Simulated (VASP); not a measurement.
Set up this calculation in VASP 6.6.1, as the native input.

- Task: band structure
- Functional: SCAN
- Dispersion: rVV10
- Potentials or basis: VASP PAW PBE potentials, release 54 (Sn_d, Cu)
- Cutoff: 520 eV
- k mesh: 6 × 6 × 6
- Occupations: methfessel-paxton, width 0.2 eV
- Spin: no spin polarisation
- Further INCAR settings: ALGO = Normal; EDIFF = 1e-06; NBANDS = 32

The structure of Cu3Sn lies in POSCAR:

```
Cu3Sn
1.0
    0.0204880000      3.0132190000      3.0273090000
    3.1130930000     -0.0511270000      3.0989240000
    3.1025150000      3.0742550000     -0.0405490000
Sn Cu
1 3
Cartesian
    0.0000000000      0.0000000000      0.0000000000
    1.5590240000      1.5090867500      1.5214210000
    4.6770720000      4.5272602500      4.5642630000
    3.1180480000      3.0181735000      3.0428420000
```

The cell comes from a database or a generator and needn't be the stable form of this composition.

The cell isn't the ideal one: cell strained at random at fixed volume.

The input as run:

INCAR

```
PREC = Accurate ; ENCUT = 520
EDIFF = 1E-6 ; ISMEAR = 1
SIGMA = 0.2 ; LREAL = False
LASPH = True ; NELM = 80
ALGO = Normal ; ISIF = 2
LWAVE = False ; LCHARG = False
LMAXMIX = 4 ; METAGGA = SCAN
LMIXTAU = True ; LUSE_VDW = True
IVDW_NL = 2 ; BPARAM = 15.7
CPARAM = 0.0093 ; NBANDS = 32
```

KPOINTS

```
Automatic mesh
0
Gamma
  6 6 6
```

KPOINTS_OPT

```
path XGY,LGZ,NGM,RG
10
line-mode
reciprocal
 0.0000000000  0.5000000000  0.0000000000  X
 0.0000000000  0.0000000000  0.0000000000  G

 0.0000000000  0.0000000000  0.0000000000  G
-0.5000000000 -0.5000000000 -0.5000000000  Y

-0.5000000000  0.0000000000 -0.5000000000  L
 0.0000000000  0.0000000000  0.0000000000  G

 0.0000000000  0.0000000000  0.0000000000  G
 0.0000000000  0.0000000000  0.5000000000  Z

 0.0000000000  0.5000000000  0.5000000000  N
 0.0000000000  0.0000000000  0.0000000000  G

 0.0000000000  0.0000000000  0.0000000000  G
-0.5000000000 -0.5000000000  0.0000000000  M

-0.5000000000  0.0000000000  0.0000000000  R
 0.0000000000  0.0000000000  0.0000000000  G
```

Potentials or basis: VASP PAW PBE potentials, release 54 (Sn_d, Cu).

Run with:

```sh
$ cat potpaw_PBE.54/Sn_d/POTCAR potpaw_PBE.54/Cu/POTCAR > POTCAR
$ mpirun -np 1 vasp_std > vasp.out
```

Results of the run:

```
Pressure                : -6.5 GPa
Largest force           : 0.109 eV/Å
Band gap along the path : none (metal or under the smearing width)
```

Caveat: the PAW data sets were made with another functional, which shifts forces and pressure a little; spin-orbit coupling is left out, which moves the levels of the heavy elements; pairwise dispersion overbinds metals, which lowers pressure and volume.

Wall time 20 min on 1 thread of Intel(R) Xeon(R) Platinum 8375C CPU @ 2.90GHz (Ice Lake) (shared host), peak memory 0.47 GiB.
